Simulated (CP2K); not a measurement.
Set up this calculation in CP2K 2026.2, as the native input.

- Task: single point
- Functional: PBE
- Potentials or basis: POTENTIAL_UZH W GTH-PBE-q14, Nb GTH-PBE-q13; TZVP-MOLOPT-PBE-GTH basis
- Density cutoff: 6123 eV
- k mesh: 10 × 10 × 6
- Occupations: fermi-dirac, width 0.05 eV
- Spin: no spin polarisation
- SCF solver: diagonalisation with k points
- Quickstep method: GPW
- EPS_DEFAULT: 1.0E-10
- EPS_SCF: 1.0E-6
- MAX_SCF: 100
- SCF_GUESS: ATOMIC
- k points reduced by the point group: yes
- Mesh centred on Gamma: yes
- CHOLESKY: OFF
- EPS_EIGVAL: 1.0E-7
- MIXING METHOD: BROYDEN_MIXING
- MIXING ALPHA: 0.4
- NBUFFER: 8
- NGRIDS: 5
- Basis sets: W TZVP-MOLOPT-PBE-GTH-q14, Nb TZVP-MOLOPT-PBE-GTH-q13
- Potentials: W GTH-PBE-q14 of POTENTIAL_UZH, Nb GTH-PBE-q13 of POTENTIAL_UZH
- ADDED_MOS: [16]
- REL_CUTOFF (Ry): 60 Ry
- MIXING BETA (1/bohr): 1.5 1/bohr
- CUTOFF of the grids: 450 Ry

NbW:

```
W Nb
1.0
     2.79024    0.00000    0.00000
    -0.91508    2.63592    0.00000
     0.00000    0.00000    4.59849
W Nb
1 1
Cartesian
  0.9376 1.3180 2.2992
  0.0000 0.0000 0.0000
```

The cell comes from a database or a generator and needn't be the stable form of this composition.

These files were run (other wordings do the same):

nbw_scf.inp

```
&GLOBAL
  PROJECT nbw_scf
  RUN_TYPE ENERGY_FORCE
  PRINT_LEVEL LOW
&END GLOBAL
&FORCE_EVAL
  METHOD QS
  STRESS_TENSOR ANALYTICAL
  &DFT
    BASIS_SET_FILE_NAME BASIS_MOLOPT_UZH
    POTENTIAL_FILE_NAME POTENTIAL_UZH
    &MGRID
      CUTOFF 450
      REL_CUTOFF 60
      NGRIDS 5
    &END MGRID
    &QS
      METHOD GPW
      EPS_DEFAULT 1.0E-10
    &END QS
    &KPOINTS
      SCHEME MONKHORST-PACK 10 10 6
      GAMMA_CENTERED T
      SYMMETRY T
      SYMMETRY_BACKEND SPGLIB
    &END KPOINTS
    &SCF
      SCF_GUESS ATOMIC
      EPS_SCF 1.0E-6
      MAX_SCF 100
      ADDED_MOS 16
      CHOLESKY OFF
      EPS_EIGVAL 1.0E-7
      &DIAGONALIZATION ON
        ALGORITHM STANDARD
      &END DIAGONALIZATION
      &MIXING ON
        METHOD BROYDEN_MIXING
        ALPHA 0.4
        BETA 1.5
        NBUFFER 8
      &END MIXING
      &SMEAR ON
        METHOD FERMI_DIRAC
        ELECTRONIC_TEMPERATURE [K] 580.226
      &END SMEAR
    &END SCF
    &XC
      &XC_FUNCTIONAL
        &GGA_X_PBE
        &END GGA_X_PBE
        &GGA_C_PBE
        &END GGA_C_PBE
      &END XC_FUNCTIONAL
    &END XC
    &PRINT
      &KPOINTS ON
      &END KPOINTS
      &MULLIKEN ON
      &END MULLIKEN
      &MO ON
        ENERGIES T
        OCCUPATION_NUMBERS T
        &EACH
          QS_SCF 0
        &END EACH
        ADD_LAST NUMERIC
      &END MO
      &E_DENSITY_CUBE ON
        STRIDE 1
      &END E_DENSITY_CUBE
      &V_HARTREE_CUBE ON
        STRIDE 1
      &END V_HARTREE_CUBE
      &ELF_CUBE ON
        STRIDE 1
      &END ELF_CUBE
    &END PRINT
  &END DFT
  &SUBSYS
    &CELL
      A 2.7902430850 0.0000000000 0.0000000000
      B -0.9150821768 2.6359212969 0.0000000000
      C 0.0000000000 0.0000000000 4.5984946638
      PERIODIC XYZ
    &END CELL
    &COORD
      SCALED
      W   0.5000000000 0.5000000000 0.5000000000
      Nb  0.0000000000 0.0000000000 0.0000000000
    &END COORD
    &KIND W
      BASIS_SET TZVP-MOLOPT-PBE-GTH-q14
      POTENTIAL GTH-PBE-q14
    &END KIND
    &KIND Nb
      BASIS_SET TZVP-MOLOPT-PBE-GTH-q13
      POTENTIAL GTH-PBE-q13
    &END KIND
    &PRINT
      &ATOMIC_COORDINATES ON
      &END ATOMIC_COORDINATES
      &CELL ON
      &END CELL
    &END PRINT
  &END SUBSYS
  &PRINT
    &FORCES ON
    &END FORCES
    &STRESS_TENSOR ON
    &END STRESS_TENSOR
  &END PRINT
&END FORCE_EVAL
```

Potentials or basis: POTENTIAL_UZH W GTH-PBE-q14, Nb GTH-PBE-q13; TZVP-MOLOPT-PBE-GTH basis.

Run with:

```console
$ OMP_NUM_THREADS=1 cp2k.psmp -i nbw_scf.inp -o nbw_scf.out
```

Results of the run:

The pressure is 0.6 GPa. The band gap on the k mesh is none (metal or under the smearing width) and the mulliken charges are W -0.27; Nb +0.27 e.

Caveat: Mulliken charges move with the basis; the basis of atomic orbitals isn't converged, which shifts pressures, moduli and gaps.

It took 120 s on 1 thread of Arm Neoverse V2, on a shared host, peak memory 0.38 GiB.
